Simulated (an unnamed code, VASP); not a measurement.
**Y2Mn2O7 in two plane-wave programs**

Wanted: the spread between two codes on one cell, functional and k mesh. The cell is taken from a series of runs on this material, whose earlier steps may have relaxed, scaled, displaced or heated it; both programs get it as it stands.

Main program and level: unnamed code; plane waves, with VASP 6.6.1 beside it; r2SCAN.

**1. Set-up**

Symmetry: Fd-3m, No. 227, cubic system. Conventional cell: a = 9.910 Å, b = 9.910 Å, c = 9.910 Å, α = 90.00°, β = 90.00°, γ = 90.00°. Nearest to Y lie 8 O at 2.15 to 2.45 Å. Nearest to Mn lie 6 O at 1.91 Å. O has 2 Mn at 1.91 Å and 2 Y at 2.45 Å nearest. Nearest to O lie 4 Y at 2.15 Å. Farther neighbours and most contacts between anions are not listed.

Coordinates:

```cif
data_structure
_symmetry_space_group_name_H-M 'Fd-3m:1'
_symmetry_Int_Tables_number 227
_cell_length_a 9.9099
_cell_length_b 9.9099
_cell_length_c 9.9099
_cell_angle_alpha 90.000
_cell_angle_beta 90.000
_cell_angle_gamma 90.000
_cell_volume 973.21
loop_
_atom_site_label
_atom_site_type_symbol
_atom_site_symmetry_multiplicity
_atom_site_Wyckoff_symbol
_atom_site_fract_x
_atom_site_fract_y
_atom_site_fract_z
_atom_site_occupancy
Y1 Y 16 d 0.12500 0.62500 0.12500 1
Mn1 Mn 16 c 0.12500 0.12500 0.12500 1
O1 O 48 f 0.45288 0.25000 0.25000 1
O2 O 8 b 0.00000 0.00000 0.50000 1
```

**2. The unnamed code: relaxation of cell and atoms, r2SCAN**

The unnamed code runs on its default PAW (the set named soft_2) files.

The relaxed volume is the usual yardstick between codes: in a stiff, nearly cubic crystal its relative difference is about their pressure difference at one cell divided by the bulk modulus.

input.yaml

```yaml
crystal:
  lattice:
    - [0.0, 4.95495, 4.95495]
    - [4.95495, 0.0, 4.95495]
    - [4.95495, 4.95495, 0.0]
  atoms:
    - { symbol: "Y", position: [0.125, 0.125, 0.125] }
    - { symbol: "Y", position: [0.625, 0.125, 0.125] }
    - { symbol: "Y", position: [0.125, 0.125, 0.625] }
    - { symbol: "Y", position: [0.125, 0.625, 0.125] }
    - { symbol: Mn, position: [0.625, 0.625, 0.625], spin: 4.0 }
    - { symbol: Mn, position: [0.125, 0.625, 0.625], spin: 4.0 }
    - { symbol: Mn, position: [0.625, 0.625, 0.125], spin: 4.0 }
    - { symbol: Mn, position: [0.625, 0.125, 0.625], spin: 4.0 }
    - { symbol: O, position: [0.54712, 0.95288, 0.95288] }
    - { symbol: O, position: [0.70288, 0.29712, 0.70288] }
    - { symbol: O, position: [0.95288, 0.54712, 0.54712] }
    - { symbol: O, position: [0.29712, 0.70288, 0.29712] }
    - { symbol: O, position: [0.95288, 0.54712, 0.95288] }
    - { symbol: O, position: [0.70288, 0.70288, 0.29712] }
    - { symbol: O, position: [0.54712, 0.95288, 0.54712] }
    - { symbol: O, position: [0.29712, 0.29712, 0.70288] }
    - { symbol: O, position: [0.70288, 0.29712, 0.29712] }
    - { symbol: O, position: [0.95288, 0.95288, 0.54712] }
    - { symbol: O, position: [0.29712, 0.70288, 0.70288] }
    - { symbol: O, position: [0.54712, 0.54712, 0.95288] }
    - { symbol: O, position: [0.0, 0.0, 0.0] }
    - { symbol: O, position: [0.25, 0.25, 0.25] }
kpoints:
  mp_grid: { grid: [4, 4, 4] }
hamiltonian:
  xc: r2scan
scf:
  occupations: { method: gaussian, width: 0.02 }
output:
  forces: true
  stress: true
  eigenvalues: true
  populations: true
magnetization:
  spin_polarized: true
relax:
  adjacent_minimum: "off"
  f_tol: 0.005
  max_steps: 60
  cell: { stress_tol: 0.03 }
```

Started as:

```sh
$ dft run input.yaml --threads 4 --pin off --max-ram 16384MiB --backend cpu --events-out ev --progress --plain --runs-dir out
```

Numbers of over 12 decimals in the logs are rounded to 6 here.

What it wrote:

```text
Engine: dft, aarch64-unknown-linux-gnu
Pseudopotentials: kind: paw
Pseudopotential: Y, paw, valence charge 11, recommended cutoff 500 eV (meta_gga), Y.paw
Pseudopotential: Mn, paw, valence charge 15, recommended cutoff 500 eV (meta_gga), Mn.paw
Pseudopotential: O, paw, valence charge 6, recommended cutoff 500 eV (meta_gga), O.paw
Functional definition: r2SCAN
  parameter k0 = 0.174
  parameter k1 = 0.065
  parameter a1 = 4.9479
  exchange = r2scan_x(k0 = k0, k1 = k1, a1 = a1)
  correlation = r2scan_c
Crystal: 22 atoms, lattice volume = 243.303 Å³
Basis set: ecut = 500 eV, 6183 PW (Γ), exchange–correlation on 216×216×216 points (64 copies of the dense FFT grid, shifted against one another)
Bands: 124, of which v1, the nominal top of the filled ones, is band 94 counted from 1 (93 counted from 0)
Symmetry: 48 space group operations
Space group: Fd-3m (ITA 227), of the structure as read, at distance tolerance 6.2e-5 Å
Magnetic group: BNS 227.128 (UNI 1630), of the structure as read, at distance tolerance 6.2e-5 Å
k-points: 8 of 64
Non-local potential: Y, projectors of the file, l = 0: 3, l = 1: 2, l = 2: 2, l = 3: 1
Non-local potential: Mn, projectors of the file, l = 0: 3, l = 1: 2, l = 2: 3, l = 3: 1
Non-local potential: O, projectors of the file, l = 0: 2, l = 1: 2, l = 2: 1
PAW form: soft (Blöchl's): semilocal exchange-correlation on the pseudo side does not see the compensation charge
PAW frozen core: Y, regenerated for the run's functional (the file was generated under x = pbe(κ = 0.804, μ = 0.219515), c = pbe(β = 0.066725))
PAW frozen core: Mn, regenerated for the run's functional (the file was generated under x = pbe(κ = 0.804, μ = 0.219515), c = pbe(β = 0.066725))
PAW frozen core: O, regenerated for the run's functional (the file was generated under x = pbe(κ = 0.804, μ = 0.219515), c = pbe(β = 0.066725))
PAW one-centre angular grid: Y, 590 points (default); XC on 160 Gauss nodes
PAW one-centre angular grid: Mn, 590 points (default); XC on 160 Gauss nodes
PAW one-centre angular grid: O, 302 points (default); XC on 160 Gauss nodes
Initial density: superposition of atomic densities (chi_scale 0.1, normalization cell, long waves kept (reshape's long-wave potential 0.04 eV rms))
Starting moments: Σ|m| = 16 μB on 4 of 22 sites
Initial wavefunctions: pseudopotential atomic-orbital guess
Functional: x = r2scan, c = r2scan; τ floored in thin density (d = 2e-4 eV/Å³)
SCF iter   1: F=—  HF=-39040.575235 eV  |F-HF|=—  |Δ(HF+E_count)|=         —  Δρ=4.40e-2 (↑4.40e-2 ↓3.54e-2)  dr2=8.93e0  dr2_τ=3.82e-1  dr2_m=1.28e0  M=12.000 μB ∫|m|=15.127 μB  β_m=1.00  ethr=3.10e-3  ⟨swp⟩=5.8  Hψ=6431  notcnv=0  defer=64
Mixer restart at iter 1: flushing history
preconditioner: auto → Resta (q_TF=auto, 2.614 Å⁻¹)  ε∞=5.1  [insulator: Δε(μ)=0.718 eV  Ē_g=14.342 eV  σ=0.020 eV  W_gap=1.00  n_scr=64 (ndim 8)  ℏωp=29.0 eV  f_vac=0.000  D(μ)=0.00/eV (n_scr^D=0)  ε∞_Penn≈5.1]
spin=Collinear: Resta preconditioning applied to the charge; magnetization (m = ρ↑ − ρ↓) channel mixes plain (no charge-response kernel on spin).
SCF iter   2: F=—  HF=-39041.811822 eV  |F-HF|=—  |Δ(HF+E_count)|=    1.24e0  Δρ=2.27e-2 (↑2.27e-2 ↓2.23e-2)  dr2=4.20e0  dr2_τ=5.95e-2  dr2_m=6.90e-2  M=12.000 μB ∫|m|=14.721 μB  β_m=1.00  ethr=3.10e-3  ⟨swp⟩=2.0  Hψ=3979  notcnv=0  defer=293  κ⁻¹=1.0e0(r=1)
SCF iter   3: F=—  HF=-39042.558653 eV  |F-HF|=—  |Δ(HF+E_count)|=   7.47e-1  Δρ=1.42e-2 (↑1.32e-2 ↓1.42e-2)  dr2=1.49e0  dr2_τ=2.15e-2  dr2_m=2.04e-2  M=12.000 μB ∫|m|=14.188 μB  β_m=1.00  ethr=2.23e-3  ⟨swp⟩=2.0  Hψ=2717  notcnv=0  defer=289  κ⁻¹=1.4e-1(r=2)
SCF iter   4: F=—  HF=-39043.391580 eV  |F-HF|=—  |Δ(HF+E_count)|=   8.33e-1  Δρ=5.93e-3 (↑5.76e-3 ↓5.93e-3)  dr2=2.45e-1  dr2_τ=4.25e-3  dr2_m=2.05e-3  M=12.000 μB ∫|m|=13.560 μB  β_m=1.00  ethr=7.92e-4  ⟨swp⟩=2.1  Hψ=3891  notcnv=0  defer=287  κ⁻¹=1.7e-2(r=3)
SCF iter   5: F=—  HF=-39043.575670 eV  |F-HF|=—  |Δ(HF+E_count)|=         —  Δρ=3.14e-3 (↑3.14e-3 ↓2.92e-3)  dr2=4.63e-2  dr2_τ=9.28e-4  dr2_m=7.50e-3  M=12.000 μB ∫|m|=13.158 μB  β_m=1.00  ethr=1.30e-4  ⟨swp⟩=2.4  Hψ=3796  notcnv=0  defer=281
Mixer restart at iter 5: flushing history
SCF iter   6: F=—  HF=-39043.585813 eV  |F-HF|=—  |Δ(HF+E_count)|=   1.01e-2  Δρ=2.09e-3 (↑2.09e-3 ↓1.90e-3)  dr2=2.86e-2  dr2_τ=4.69e-4  dr2_m=1.16e-3  M=12.000 μB ∫|m|=13.092 μB  β_m=1.00  ethr=2.46e-5  ⟨swp⟩=2.0  Hψ=2174  notcnv=0  defer=281  κ⁻¹=1.0e0(r=1)
SCF iter   7: F=—  HF=-39043.613291 eV  |F-HF|=—  |Δ(HF+E_count)|=   2.75e-2  Δρ=7.96e-4 (↑7.75e-4 ↓7.96e-4)  dr2=6.15e-3  dr2_τ=8.84e-5  dr2_m=2.20e-5  M=12.000 μB ∫|m|=12.988 μB  β_m=1.00  ethr=1.52e-5  ⟨swp⟩=2.0  Hψ=3687  notcnv=0  defer=281  κ⁻¹=6.3e-2(r=2)
[...]
atom   5  Mn     0.00000000     0.00000000     0.00000000
  atom   6  Mn     0.00000000    -0.00000000    -0.00000000
  atom   7  Mn     0.00000000     0.00000000     0.00000000
  atom   8  Mn     0.00000000    -0.00000000     0.00000000
  atom   9  O      0.00230540    -0.00000000    -0.00000000
  atom  10  O      0.00000000     0.00230540     0.00000000
  atom  11  O     -0.00230540    -0.00000000    -0.00000000
  atom  12  O      0.00000000    -0.00230540     0.00000000
  atom  13  O     -0.00000000     0.00230540    -0.00000000
  atom  14  O      0.00000000     0.00000000     0.00230540
  atom  15  O     -0.00000000    -0.00230540    -0.00000000
  atom  16  O      0.00000000     0.00000000    -0.00230540
  atom  17  O     -0.00230540     0.00000000     0.00000000
  atom  18  O     -0.00000000    -0.00000000     0.00230540
  atom  19  O      0.00230540     0.00000000     0.00000000
  atom  20  O     -0.00000000    -0.00000000    -0.00230540
  atom  21  O      0.00000000     0.00000000     0.00000000
  atom  22  O     -0.00000000    -0.00000000    -0.00000000
  max |Σ_I F_I| component: 1.50e-17 eV/Å
--- Stress (GPa, compression-positive) ---
       -0.011771      -0.000000      -0.000000
       -0.000000      -0.011771      -0.000000
       -0.000000      -0.000000      -0.011771
  P = ⅓ Tr σ = -0.0118 GPa (-0.118 kbar)
--- Band table (eV; the first three rows and the last of 16) ---
  k-point 0 ↑: bands = [... 90 lower, 8.9430, 9.4544, 9.4544, 9.4544, 9.4827, 9.4827, 9.4827, 9.6175, ... 26 higher]
  k-point 1 ↑: bands = [... 90 lower, 8.9787, 9.2951, 9.4232, 9.4482, 9.4482, 9.6037, 9.6199, 9.6199, ... 26 higher]
  k-point 2 ↑: bands = [... 90 lower, 9.1173, 9.1173, 9.2994, 9.3792, 9.3792, 9.6243, 9.6243, 9.6955, ... 26 higher]
  k-point 7 ↓: bands = [... 90 lower, 12.9337, 12.9337, 12.9691, 12.9691, 13.1204, 13.1204, 13.4283, 13.4283, ... 26 higher]
--- Relaxed structure (3 steps of the walk, 3 accepted, 1 SCFs on fresh bases) ---
  F+E_penalty+E_count = -39043.62603925 eV   max|allowed force component| = 2.305e-3 eV/Å   (the final SCF, on the basis selected at the relaxed cell)
  cell:  # Å, volume = 242.4604 Å³
    - [0, 4.949222, 4.949222]
    - [4.949222, 0, 4.949222]
    - [4.949222, 4.949222, 0]
  atoms:
    - { symbol: Y, position: [0.125, 0.125, 0.125] }
    - { symbol: Y, position: [0.625, 0.125, 0.125] }
    - { symbol: Y, position: [0.125, 0.125, 0.625] }
    - { symbol: Y, position: [0.125, 0.625, 0.125] }
    - { symbol: Mn, position: [0.625, 0.625, 0.625] }
    - { symbol: Mn, position: [0.125, 0.625, 0.625] }
    - { symbol: Mn, position: [0.625, 0.625, 0.125] }
    - { symbol: Mn, position: [0.625, 0.125, 0.625] }
    - { symbol: O, position: [0.547532, 0.952468, 0.952468] }
    - { symbol: O, position: [0.702468, 0.297532, 0.702468] }
    - { symbol: O, position: [0.952468, 0.547532, 0.547532] }
    - { symbol: O, position: [0.297532, 0.702468, 0.297532] }
    - { symbol: O, position: [0.952468, 0.547532, 0.952468] }
    - { symbol: O, position: [0.702468, 0.702468, 0.297532] }
    - { symbol: O, position: [0.547532, 0.952468, 0.547532] }
    - { symbol: O, position: [0.297532, 0.297532, 0.702468] }
    - { symbol: O, position: [0.702468, 0.297532, 0.297532] }
    - { symbol: O, position: [0.952468, 0.952468, 0.547532] }
    - { symbol: O, position: [0.297532, 0.702468, 0.702468] }
    - { symbol: O, position: [0.547532, 0.547532, 0.952468] }
    - { symbol: O, position: [0, 0, 0] }
    - { symbol: O, position: [0.25, 0.25, 0.25] }
--- Löwdin populations: 22 sites ---
  site symbol       q [e]    m [muB]
     0      Y      9.8014     0.0277
     1      Y      9.8014     0.0277
     2      Y      9.8014     0.0277
     3      Y      9.8014     0.0277
     4     Mn     13.4936     2.8717
     5     Mn     13.4936     2.8717
     6     Mn     13.4936     2.8717
     7     Mn     13.4936     2.8717
     8      O      6.7316     0.0254
     9      O      6.7316     0.0254
    10      O      6.7316     0.0254
    11      O      6.7316     0.0254
    12      O      6.7316     0.0254
    13      O      6.7316     0.0254
    14      O      6.7316     0.0254
    15      O      6.7316     0.0254
    16      O      6.7316     0.0254
    17      O      6.7316     0.0254
    18      O      6.7316     0.0254
    19      O      6.7316     0.0254
    20      O      6.6638    -0.0023
    21      O      6.6638    -0.0023
  spilling = 0.003796 (of n_electrons = 188.000000)
```

The job ended after 2.1 min (4 threads of Arm Neoverse V1, shared host; peak memory 2 GiB).

(Part 1 of 2 ends here.)

[Lines on the potential files, build, host, timing and source positions are cut from VASP's logs without a mark.]

[Logs are printed without paths, hosts, clocks, repeated set-up lines and the standing remarks that a program may print on its own settings, such as how far it seeks lower states.]

[Hosts, paths, dates, database ids (printed as entryN), source tags and the programs' standing remarks are cut or masked in the printed files.]

[VASP runs that did not converge can be left out without a line of their own.]
